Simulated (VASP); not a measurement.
# Gap renormalisation by electron-phonon coupling: assorted systems

PBEsol, electron-phonon self-energy by perturbation theory (Fan-Migdal and Debye-Waller), VASP 6.6.1. Cutoff, mesh and other numerical settings are chosen for each system.

| System | Space group | k mesh | ELPH_IGNORE_IMAG_PHONONS | ENCUTLR | Zero-point change of the fundamental gap (meV) | Change of the fundamental gap at 300 K (meV) | Gap without the coupling (eV) |
|---|---|---|---|---|---|---|---|
| C | Fd-3m | 13 × 13 × 13 | T | default | -303.6 | -310.6 | 4.054 |
| SrO | Fm-3m | 9 × 9 × 9 | T | 80 | -156.1 | -201.9 | 3.180 |
| Si | Fd-3m | 8 × 8 × 8 | T | default | -56.0 | -89.7 | 0.490 |
| SiC | F-43m | 10 × 10 × 10 | T | 50 | -135.1 | -163.4 | 1.234 |
| ZnSe | F-43m | 8 × 8 × 8 | T | 80 | -24.3 | -84.4 | 1.241 |
| CdSe | F-43m | 8 × 8 × 8 | T | 80 | -9.7 | -42.4 | 0.484 |
| CdTe | F-43m | 7 × 7 × 7 | default | 80 | -7.9 | -34.8 | 0.657 |
| NaI | Fm-3m | 7 × 7 × 7 | T | 80 | -76.5 | -315.7 | 3.596 |

Limits: The supercell of the potential isn't shown to be converged; the gap is that between points of the mesh, which can miss the true band edges; noted for C, SrO, Si, SiC, ZnSe, CdSe, NaI: points of the mesh where the interpolated phonons come out imaginary (near Gamma, with a small supercell) are skipped; noted for SrO, SiC, ZnSe, CdSe, CdTe, NaI: in a polar crystal the result changes slowly with the q mesh; noted for SrO, CdSe, CdTe: the force constants come from a small supercell; spin-orbit coupling is left out, which matters most with heavy elements.

## Input for CdTe (F-43m)

INCAR.step1:
```
ALGO = Normal ; EDIFF = 1E-8
EDIFFG = -0.001 ; EFERMI = MIDGAP
ENCUT = 360 ; GGA = PS
IBRION = 2 ; ISIF = 3
ISMEAR = 0 ; LASPH = T
LCHARG = F ; LREAL = F
LWAVE = F ; NELM = 100
NSW = 60 ; PREC = Accurate
SIGMA = 0.01
```

INCAR.step2, as INCAR.step1 but for:
```
- EDIFFG = -0.001
- IBRION = 2
- ISIF = 3
- NSW = 60
+ LEPSILON = T
```

INCAR.step3:
```
ALGO = Normal ; EDIFF = 1E-7
EFERMI = MIDGAP ; ELPH_POT_GENERATE = T
ELPH_POT_LATTICE = 0.0000000000 3.2408367845 3.2408367845 3.2408367845 0.0000000000 3.2408367845 3.2408367845 3.2408367845 0.0000000000 ; ENCUT = 360
GGA = PS ; IBRION = 6
ISMEAR = 0 ; KPAR = 2
LASPH = T ; LCHARG = F
LREAL = F ; LWAVE = F
NELM = 100 ; NFREE = 2
NSW = 1 ; PHON_BORN_CHARGES = -2.23946 0.00000 0.00000 0.00000 -2.23946 0.00000 0.00000 0.00000 -2.23946 2.23946 0.00000 0.00000 0.00000 2.23946 0.00000 0.00000 0.00000 2.23946
PHON_DIELECTRIC = 10.93085 0.00000 0.00000 0.00000 10.93085 0.00000 0.00000 0.00000 10.93085 ; POTIM = 0.015
PREC = Accurate ; SIGMA = 0.01
```

INCAR.step4:
```
ALGO = Normal ; EDIFF = 1E-8
EFERMI = MIDGAP ; ELPH_MODE = RENORM
ELPH_NBANDS = -2 ; ELPH_SELFEN_DELTA = 0.01
ELPH_SELFEN_TEMPS = 0 100 200 300 400 500 600 ; ENCUT = 360
ENCUTLR = 80 ; GGA = PS
ISMEAR = 0 ; KPAR = 8
KPOINTS_OPT_MODE = 2 ; LASPH = T
LCHARG = F ; LREAL = F
LWAVE = F ; NELM = 100
PREC = Accurate ; SIGMA = 0.01
```

KPOINTS.step1:
```
k-points
0
Gamma
  8 8 8
```

KPOINTS.step2:
```
k-points
0
Gamma
  9 9 9
```

KPOINTS.step3:
```
Automatic mesh
0
Gamma
  2 2 2
  0 0 0
```

KPOINTS.step4:
```
Automatic mesh
0
Gamma
  7 7 7
  0 0 0
```

KPOINTS_ELPH:
```
Automatic mesh
0
Gamma
  11 11 11
  0 0 0
```

POSCAR.step1:
```
CdTe
1.0
    0.0000000000      3.2050000000      3.2050000000
    3.2050000000      0.0000000000      3.2050000000
    3.2050000000      3.2050000000      0.0000000000
Te Cd
1 1
Direct
    0.7500000000      0.7500000000      0.7500000000
    0.0000000000      0.0000000000      0.0000000000
```

POSCAR.step2:
```
Te Cd
 1.0000000000000000
    -0.0000000000000000    3.2408367845000638    3.2408367845000638
     3.2408367845000638   -0.0000000000000000    3.2408367845000638
     3.2408367845000638    3.2408367845000638    0.0000000000000000
 Te  Cd
   1   1
Direct
  0.7499999999999999  0.7499999999999999  0.7499999999999999
  0.0000000000000000  0.0000000000000000 -0.0000000000000000
```

POSCAR.step3:
```
Te Cd
 1.0000000000000000
     0.0000000000000000    6.4816735690001277    6.4816735690001277
     6.4816735690001277    0.0000000000000000    6.4816735690001277
     6.4816735690001277    6.4816735690001277    0.0000000000000000
 Te  Cd
   8   8
Direct
  0.3749999999999999  0.3749999999999999  0.3749999999999999
  0.3749999999999999  0.3749999999999999  0.8750000000000001
  0.3749999999999999  0.8750000000000001  0.3749999999999999
  0.3750000000000004  0.8750000000000002  0.8749999999999997
  0.8750000000000001  0.3749999999999999  0.3749999999999999
  0.8750000000000002  0.3750000000000004  0.8749999999999997
  0.8750000000000000  0.8750000000000000  0.3750000000000001
  0.8750000000000000  0.8750000000000000  0.8750000000000000
  0.0000000000000000  0.0000000000000000 -0.0000000000000000
  0.0000000000000000  0.0000000000000000  0.4999999999999999
  0.0000000000000000  0.4999999999999999 -0.0000000000000000
  0.0000000000000000  0.5000000000000001  0.5000000000000000
  0.4999999999999999  0.0000000000000000 -0.0000000000000000
  0.5000000000000001  0.0000000000000000  0.5000000000000000
  0.4999999999999999  0.4999999999999999 -0.0000000000000000
  0.4999999999999999  0.4999999999999999  0.4999999999999999
```

Commands (each step's output is kept before the next begins):
```
cat potpaw_PBE.64/Te/POTCAR potpaw_PBE.64/Cd/POTCAR > POTCAR
cp INCAR.step1 INCAR
cp KPOINTS.step1 KPOINTS
cp POSCAR.step1 POSCAR
mpirun -np 8 vasp_std > vasp.out
cp CONTCAR POSCAR
cp INCAR.step2 INCAR
cp KPOINTS.step2 KPOINTS
cp POSCAR.step2 POSCAR
mpirun -np 8 vasp_std > vasp.out
cp INCAR.step3 INCAR
cp KPOINTS.step3 KPOINTS
cp POSCAR.step3 POSCAR
mpirun -np 8 vasp_std > vasp.out
cp CONTCAR_ELPH POSCAR
cp INCAR.step4 INCAR
cp KPOINTS.step4 KPOINTS
mpirun -np 8 vasp_std > vasp.out
```

Timing: 8 timed runs behind this (inputs of 2 atoms) took 10 to 62 min of wall time each (median 14 min), on 8 MPI ranks of various AMD EPYC and Intel Xeon processors. The hosts were shared with other jobs.
